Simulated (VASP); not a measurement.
# MgF2 (Pnnm) in VASP: settings compared

One crystal, MgF2, is run at these levels: PBEsol, LDA; tasks: relaxation of cell and atoms.

Everything below comes from runs of VASP 6.6.1. Logs are shortened: lines on timing, memory, paths and dates and some standing lists are left out, and cuts for length are marked.

### 1 The structure

It takes space group Pnnm (No. 58, orthorhombic). The conventional cell has a = 4.644 Å, b = 4.735 Å, c = 3.092 Å, α = 90.00°, β = 90.00°, γ = 90.00°. Around Mg (site symmetry 2/m) lie 6 F at 2.02 to 2.03 Å. F (site symmetry m) has 3 Mg at 2.02 to 2.03 Å as nearest neighbours.

The cell comes from a database or a generator and needn't be the stable form of this composition.

### 2 Relaxation of cell and atoms, PBEsol

INCAR

```
SYSTEM = MgF2
ALGO = Normal ; EDIFF = 1E-7
EDIFFG = -0.005 ; ENCUT = 600
GGA = PS ; IBRION = 2
ISIF = 3 ; ISMEAR = 0
LASPH = .TRUE. ; LCHARG = .FALSE.
LREAL = .FALSE. ; LWAVE = .FALSE.
NELM = 80 ; NSW = 90
PREC = Accurate ; SIGMA = 0.02
```

KPOINTS

```
k-points
0
G
  6 6 8
  0 0 0
```

POSCAR

```
MgF2
1.0
    4.6439750000      0.0000000000      0.0000000000
    0.0000000000      4.7349530000      0.0000000000
    0.0000000000      0.0000000000      3.0923300000
Mg F
2 4
Direct
    0.5000000000      0.5000000000      0.5000000000
    0.0000000000      0.0000000000      0.0000000000
    0.7858320000      0.1798160000      0.5000000000
    0.2141680000      0.8201840000      0.5000000000
    0.2858320000      0.3201840000      0.0000000000
    0.7141680000      0.6798160000      0.0000000000
```

Potentials or basis: VASP PAW PBE potentials, release 64 (Mg, F).

On the command line:

```bash
> cat potpaw_PBE.64/Mg/POTCAR potpaw_PBE.64/F/POTCAR > POTCAR
> mpirun -np 1 vasp_std > vasp.out
```

OUTCAR:

```text
SYSTEM = MgF2
   EDIFF = 1E-7
   EDIFFG = -0.005
   ENCUT = 600
   GGA = PS
   IBRION = 2
   ISIF = 3
   ISMEAR = 0
   LASPH = .TRUE.
   LREAL = .FALSE.
   NELM = 80
   NSW = 90
   PREC = Accurate

 ion  position               nearest neighbor table
   1  0.500  0.500  0.500-   3 2.02   4 2.02   5 2.03   6 2.03   5 2.03   6 2.03
   2  0.000  0.000  0.000-   5 2.02   6 2.02   3 2.03   4 2.03   3 2.03   4 2.03
   3  0.786  0.180  0.500-   1 2.02   2 2.03   2 2.03
   4  0.214  0.820  0.500-   1 2.02   2 2.03   2 2.03
   5  0.286  0.320  0.000-   2 2.02   1 2.03   1 2.03
   6  0.714  0.680  0.000-   2 2.02   1 2.03   1 2.03

  LATTYP: Found a simple orthorhombic cell.
 ALAT       =     3.0923300000
 B/A-ratio  =     1.5017721265
 C/A-ratio  =     1.5311926606

  Lattice vectors:

 A1 = (   0.0000000000,   0.0000000000,   3.0923300000)
 A2 = (   4.6439750000,   0.0000000000,   0.0000000000)
 A3 = (   0.0000000000,   4.7349530000,   0.0000000000)

Analysis of symmetry for initial positions (statically):
=====================================================================
 Subroutine PRICEL returns:
 Original cell was already a primitive cell.

 Routine SETGRP: Setting up the symmetry group for a
 simple orthorhombic supercell.

 Subroutine GETGRP returns: Found  8 space group operations
 (whereof  4 operations were pure point group operations)
 out of a pool of  8 trial point group operations.

The static configuration has the point symmetry C_2h.
 The point group associated with its full space group is D_2h.

Analysis of symmetry for dynamics (positions and initial velocities):
=====================================================================
 Subroutine PRICEL returns:
 Original cell was already a primitive cell.

 Routine SETGRP: Setting up the symmetry group for a
 simple orthorhombic supercell.

 Subroutine GETGRP returns: Found  8 space group operations
 (whereof  4 operations were pure point group operations)
 out of a pool of  8 trial point group operations.

The dynamic configuration has the point symmetry C_2h.
 The point group associated with its full space group is D_2h.

 Subroutine INISYM returns: Found  8 space group operations
 (whereof  4 operations are pure point group operations),
 and found     1 'primitive' translations

----------------------------------------------------------------------------------------

                                     Primitive cell

  volume of cell :      67.9973

  direct lattice vectors                    reciprocal lattice vectors
     4.643975000  0.000000000  0.000000000     0.215332770  0.000000000  0.000000000
     0.000000000  4.734953000  0.000000000     0.000000000  0.211195338  0.000000000
     0.000000000  0.000000000  3.092330000     0.000000000  0.000000000  0.323380752

  length of vectors
     4.643975000  4.734953000  3.092330000     0.215332770  0.211195338  0.323380752

  position of ions in fractional coordinates (direct lattice)
     0.500000000  0.500000000  0.500000000
     0.000000000  0.000000000  0.000000000
     0.785832000  0.179816000  0.500000000
     0.214168000  0.820184000  0.500000000
     0.285832000  0.320184000  0.000000000
     0.714168000  0.679816000  0.000000000

  ion indices of the primitive-cell ions
   primitive index   ion index
                 1           1
                 2           2
                 3           3
                 4           4
                 5           5
                 6           6

----------------------------------------------------------------------------------------

 KPOINTS: k-points

Automatic generation of k-mesh.
 Grid dimensions read from file:
 generate k-points for:    6    6    8

 Generating k-lattice:

  Cartesian coordinates                     Fractional coordinates (reciprocal lattice)
     0.035888795  0.000000000  0.000000000     0.166666667  0.000000000  0.000000000
     0.000000000  0.035199223  0.000000000     0.000000000  0.166666667  0.000000000
     0.000000000  0.000000000  0.040422594     0.000000000  0.000000000  0.125000000

  Length of vectors
     0.035888795  0.035199223  0.040422594

  Shift w.r.t. Gamma in fractional coordinates (k-lattice)
     0.000000000  0.000000000  0.000000000

 Subroutine IBZKPT returns following result:
 ===========================================

 Found     80 irreducible k-points:

 Following reciprocal coordinates:
            Coordinates               Weight
  0.000000  0.000000  0.000000      1.000000
  0.166667  0.000000  0.000000      2.000000
  0.333333  0.000000  0.000000      2.000000
  0.500000  0.000000  0.000000      1.000000
  0.000000  0.166667  0.000000      2.000000
  0.166667  0.166667  0.000000      4.000000
[... 16 lines left out ...]
  0.333333  0.166667  0.125000      8.000000
  0.500000  0.166667  0.125000      4.000000
 [... further k-points ...]
   k-points           NKPTS =     80   k-points in BZ     NKDIM =     80   number of bands    NBANDS=     20
   number of dos      NEDOS =    301   number of ions     NIONS =      6
   total plane-waves  NPLWV =  44800
   dimension x,y,z NGX =    40 NGY =   40 NGZ =   28
   dimension x,y,z NGXF=    80 NGYF=   80 NGZF=   56
   ions per type =               2   4
   NGX,Y,Z   is equivalent  to a cutoff of  14.32, 14.04, 15.05 a.u.
   NGXF,Y,Z  is equivalent  to a cutoff of  28.64, 28.09, 30.11 a.u.
 SYSTEM =  MgF2
   PREC   = accura    normal or accurate (medium, high low for compatibility)
   ISTART =      0    job   : 0-new  1-cont  2-samecut
   ICHARG =      2    charge: 1-file 2-atom 10-const
   ISPIN  =      1    spin polarized calculation?
   LNONCOLLINEAR =      F non collinear calculations
   LSORBIT =      F    spin-orbit coupling
   LASPH  =      T    aspherical Exc in radial PAW
   ENCUT  =  600.0 eV  44.10 Ry    6.64 a.u.   9.28  9.46  6.18*2*pi/ulx,y,z
   NELM   =     80;   NELMIN=  2; NELMDL= -5     # of ELM steps
   EDIFF  = 0.1E-06   stopping-criterion for ELM
   LREAL  =      F    real-space projection
   EDIFFG = -.5E-02   stopping-criterion for IOM
   NSW    =     90    number of steps for IOM
   IBRION =      2    ionic relax: 0-MD 1-quasi-New 2-CG
   NFREE  =      1    steps in history (QN), initial steepest desc. (CG)
   ISIF   =      3    stress and relaxation
   ISYM   =      2    0-nonsym 1-usesym 2-fastsym
   POTIM  = 0.5000    time-step for ionic-motion
   TEBEG  =    0.0;   TEEND  =   0.0 temperature during run
   PSTRESS=    0.0 pullay stress
   NELECT =      32.0000    total number of electrons
   NUPDOWN=      -1.0000    fix difference up-down
   EMIN   =  10.00;   EMAX   =-10.00  energy-range for DOS
   EFERMI =   0.00;   METHOD = LEGACY
   ISMEAR =     0;   SIGMA  =   0.02  broadening in eV -4-tet -1-fermi 0-gaus
   EFERMI_NEDOS =   21; number of points for ismear=-14 and -15
   IALGO  =     38    algorithm
   IMIX   =      4    mixing-type and parameters
     AMIX     =   0.40;   BMIX     =  1.00
     AMIX_MAG =   1.60;   BMIX_MAG =  1.00
  volume/ion in A,a.u.               =      11.33        76.48
  Fermi-wavevector in a.u.,A,eV,Ry     =   1.273389  2.406356 22.062106  1.621519
  Thomas-Fermi vector in A             =   2.406215
   LORBIT       =      0    0 simple, 1 ext, 2 COOP (PROOUT), +10 PAW based schemes
   GGA     = PS    functional components
   LHFCALC =     F    Hartree Fock is set to
   AEXX    =    0.0000 exact exchange contribution
   IVDW    =     0    specifies the selected vdW correction
   LEPSILON=     F    determine dielectric tensor
   LRPA    =     F    only Hartree local field effects (RPA)
 conjugate gradient relaxation of ions
 non-spin polarized calculation
 Gauss-broadening in eV      SIGMA  =   0.02
  energy-cutoff  :      600.00
  volume of cell :       68.00
 maximum number of plane-waves:      2288
 NGX is ok and might be reduce to    40
   NGX = 19   NGY = 19   NGZ = 13

--------------------------------------- Ionic step        1  -------------------------------------------

 number of electron      32.0000000 magnetization

 Free energy of the ion-electron system (eV)
  ---------------------------------------------------
  ext. energy  EPLUGINS =         0.00000000
  ---------------------------------------------------
  free energy    TOTEN  =       -32.56648122 eV

  energy without entropy =      -32.56648122  energy(sigma->0) =      -32.56648122

------------------------ aborting loop because EDIFF is reached ----------------------------------------

  FORCE on cell =-STRESS in cart. coord.  units (eV):
  Direction    XX          YY          ZZ          XY          YZ          ZX
  --------------------------------------------------------------------------------------
  -------------------------------------------------------------------------------------
  Total       -1.7232889     -1.7766122     -1.8961657      0.0000000      0.0000000      0.0000000
  in kB      -40.6047921    -41.8612154    -44.6781809      0.0000000      0.0000000      0.0000000
  external PRESSURE =     -42.3813961 kB  Pullay stress =       0.0000000 kB
[... 101 lines left out ...]
  FREE ENERGIE OF THE ION-ELECTRON SYSTEM (eV)
  ---------------------------------------------------
  free  energy   TOTEN  =       -32.6085354172 eV

  energy  without entropy=      -32.6085354172  energy(sigma->0) =      -32.60853542

[... ionic steps 4 to 11 ...]

--------------------------------------- Ionic step       12  -------------------------------------------

 number of electron      32.0000006 magnetization

 E-fermi :  -1.1063     XC(G=0): -10.0086

 val. band max:       -1.2859785712   @ k =   0.0000   0.0000   0.0000
 cond. band min:       5.6649196274   @ k =   0.0000   0.0000   0.0000
 fundamental gap:      6.9508981986
 Fermi energy:        -1.1063265072

 k-point     1 :       0.0000    0.0000    0.0000
  band No.  band energies     occupation
      1     -21.9482      2.00000
      2     -21.1159      2.00000
      3     -21.1120      2.00000
      4     -21.0246      2.00000
      5      -5.4263      2.00000
      6      -3.8364      2.00000
[... 12 lines left out ...]
     19      10.7868      0.00000
[... 607 lines left out ...]
  energy  without entropy=      -32.6192941254  energy(sigma->0) =      -32.61929413

--------------------------------------- Ionic step       14  -------------------------------------------

 number of electron      32.0000009 magnetization

 Free energy of the ion-electron system (eV)
  ---------------------------------------------------
  ext. energy  EPLUGINS =         0.00000000
  ---------------------------------------------------
  free energy    TOTEN  =       -32.61932689 eV

  energy without entropy =      -32.61932689  energy(sigma->0) =      -32.61932689

 E-fermi :  -1.1251     XC(G=0):  -9.9956

 val. band max:       -1.3010482548   @ k =   0.0000   0.0000   0.0000
 cond. band min:       5.6321183802   @ k =   0.0000   0.0000   0.0000
 fundamental gap:      6.9331666351
 Fermi energy:        -1.1250699367

 k-point     1 :       0.0000    0.0000    0.0000
  band No.  band energies     occupation
      1     -21.9541      2.00000
      2     -21.1296      2.00000
      3     -21.1262      2.00000
      4     -21.0351      2.00000
      5      -5.4361      2.00000
      6      -3.8452      2.00000
[... 12 lines left out ...]
     19      10.7512      0.00000
[... 563 lines left out ...]
  FREE ENERGIE OF THE ION-ELECTRON SYSTEM (eV)
  ---------------------------------------------------
  free  energy   TOTEN  =       -32.6193268925 eV

  energy  without entropy=      -32.6193268925  energy(sigma->0) =      -32.61932689

 reached required accuracy - stopping structural energy minimisation
```

Wall time 16 min (1 thread of Intel Xeon Platinum 8259CL at 2.50GHz (Skylake/Cascade Lake), shared host); peak memory 0.3 GiB.

Results:

- Free energy: -32.6193 eV
- Relaxed volume: 10.87 Å³/atom
- Relaxed cell: a = 4.619 Å, b = 4.627 Å, c = 3.052 Å, α = 90.00°, β = 90.00°, γ = 90.00°
- Space group after relaxing (to 0.05 Å): P4_2/mnm (No. 136)
- Energy gained by relaxing: 8.8 meV/atom
- Ionic steps: 14
- Pressure after relaxing: 0.0 GPa
- Largest force after relaxing: 0.004 eV/Å
- Band gap on the k mesh: 6.93 eV, direct

Forces in eV/Å, atoms in the order of the input:
```
Mg   0.000  0.000  0.000
Mg   0.000  0.000  0.000
F    0.003 -0.003  0.000
F   -0.003  0.003  0.000
F    0.003  0.003  0.000
F   -0.003 -0.003  0.000
```

Stress tensor (GPa, compression positive):
```
 0.05  0.00  0.00
 0.00 -0.04  0.00
 0.00  0.00  0.07
```

Step by step:
```tsv
step	energy change (eV)	largest force (eV/Å)	pressure (GPa)	volume (Å³)
1	0.0000	0.1102	-4.24	68.00
2	-0.0420	0.0604	-0.07	65.09
3	-0.0421	0.0611	0.01	65.04
4	-0.0429	0.0507	0.03	65.01
5	-0.0438	0.0590	0.08	64.94
6	-0.0446	0.0542	0.07	64.96
7	-0.0467	0.0403	0.03	65.04
8	-0.0496	0.0250	-0.07	65.19
9	-0.0504	0.0654	-0.39	65.50
10	-0.0509	0.0460	-0.25	65.39
11	-0.0521	0.0336	0.00	65.23
12	-0.0526	0.0193	0.31	65.05
13	-0.0528	0.0121	-0.06	65.28
14	-0.0528	0.0042	0.03	65.22
```

Final structure:
```
Mg F
1.0
     4.61901    0.00000    0.00000
     0.00000    4.62678    0.00000
     0.00000    0.00000    3.05162
Mg F
2 4
Cartesian
  2.3095 2.3134 1.5258
  0.0000 0.0000 0.0000
  3.7091 0.9102 1.5258
  0.9099 3.7165 1.5258
  1.3996 1.4031 0.0000
  3.2195 3.2236 0.0000
```

Caveat: the PAW data sets were made with another functional, which shifts forces and pressure a little.

### 3 Relaxation of cell and atoms, LDA

INCAR

```
SYSTEM = MgF2
ALGO = Normal ; EDIFF = 1E-7
EDIFFG = -0.005 ; ENCUT = 600
IBRION = 2 ; ISIF = 3
ISMEAR = 0 ; LASPH = .TRUE.
LCHARG = .FALSE. ; LREAL = .FALSE.
LWAVE = .FALSE. ; NELM = 80
NSW = 90 ; PREC = Accurate
SIGMA = 0.02
```

KPOINTS is that of step 2.

POSCAR is that of step 2.

Potentials or basis: VASP PAW LDA potentials, release 64 (Mg, F).

On the command line:

```bash
> cat potpaw_LDA.64/Mg/POTCAR potpaw_LDA.64/F/POTCAR > POTCAR
> mpirun -np 1 vasp_std > vasp.out
```

Run time: 20 min. Hardware: 1 thread of Intel Xeon Platinum 8259CL at 2.50GHz (Skylake/Cascade Lake), shared host; peak memory 0.27 GiB.

It converged, with:

```
Free energy                            : -35.1202 eV
Relaxed volume                         : 10.23 Å³/atom
Relaxed cell                           : a = 4.524 Å, b = 4.522 Å, c = 2.999 Å, α = 90.00°, β = 90.00°, γ = 90.00°
Space group after relaxing (to 0.05 Å) : P4_2/mnm (No. 136)
Energy gained by relaxing              : 41.0 meV/atom
Ionic steps                            : 27
Pressure after relaxing                : 0.0 GPa
Band gap on the k mesh                 : 7.19 eV, direct
```

The path:
```
step  energy change (eV)  largest force (eV/Å)  pressure (GPa)  volume (Å³)
   1              0.0000                0.1447          -10.22        68.00
   2             -0.2368                0.1389            0.28        61.13
   3             -0.2370                0.1320           -0.08        61.30
   4             -0.2407                0.0447           -0.02        61.18
   5             -0.2411                0.0317            0.04        61.12
   6             -0.2411                0.0306            0.04        61.13
   7             -0.2413                0.0287            0.00        61.15
   8             -0.2417                0.0258           -0.08        61.21
   9             -0.2418                0.0327           -0.27        61.34
  10             -0.2419                0.0278           -0.19        61.29
  11             -0.2421                0.0280           -0.16        61.27
  12             -0.2425                0.0292            0.00        61.22
  13             -0.2430                0.0328            0.26        61.11
  14             -0.2429                0.0452            0.81        60.89
  15             -0.2431                0.0385            0.54        61.00
  16             -0.2433                0.0364            0.51        61.01
  17             -0.2438                0.0300            0.45        61.06
  18             -0.2446                0.0170            0.30        61.15
  19             -0.2454                0.0108           -0.03        61.34
  20             -0.2454                0.0169           -0.10        61.38
  21             -0.2455                0.0118           -0.05        61.37
  22             -0.2458                0.0041            0.07        61.32
  23             -0.2455                0.0379            0.32        61.23
  24             -0.2459                0.0128            0.13        61.30
  25             -0.2461                0.0064            0.01        61.36
  26             -0.2461                0.0007           -0.10        61.41
  27             -0.2462                0.0017            0.02        61.35
```

Final structure:
```xyz
6
Lattice="4.5243 0.0000 0.0000 0.0000 4.5219 0.0000 0.0000 0.0000 2.9990" Properties=species:S:1:pos:R:3 pbc="T T T"
Mg    2.2622    2.2609    1.4995
Mg    0.0000    0.0000    0.0000
F     3.6328    0.8945    1.4995
F     0.8915    3.6274    1.4995
F     1.3707    1.3664    0.0000
F     3.1536    3.1554    0.0000
```

Levels at points of the mesh, in eV from the valence-band top:
```tsv
k point	band 14	band 15	band 16	band 17	band 18	band 19
(0.00, 0.00, 0.00)	-0.33	-0.33	0.00	7.19	12.23	12.24
(0.50, 0.00, 0.00)	-1.05	-0.42	-0.42	9.66	9.66	13.50
(0.00, 0.50, 0.00)	-1.05	-0.42	-0.42	9.66	9.66	13.49
(0.50, 0.50, 0.00)	-1.04	-0.87	-0.87	11.36	11.36	11.53
(0.00, 0.00, 0.50)	-1.33	-0.95	-0.95	11.98	11.98	14.93
(0.50, 0.00, 0.50)	-0.80	-0.74	-0.74	12.84	12.84	13.66
(0.00, 0.50, 0.50)	-0.80	-0.74	-0.74	12.84	12.84	13.66
(0.50, 0.50, 0.50)	-0.68	-0.51	-0.51	13.23	13.23	13.61
```

A k mesh can miss the band edges. Expect the measured gap to be larger: semilocal functionals such as LDA lack the derivative discontinuity.
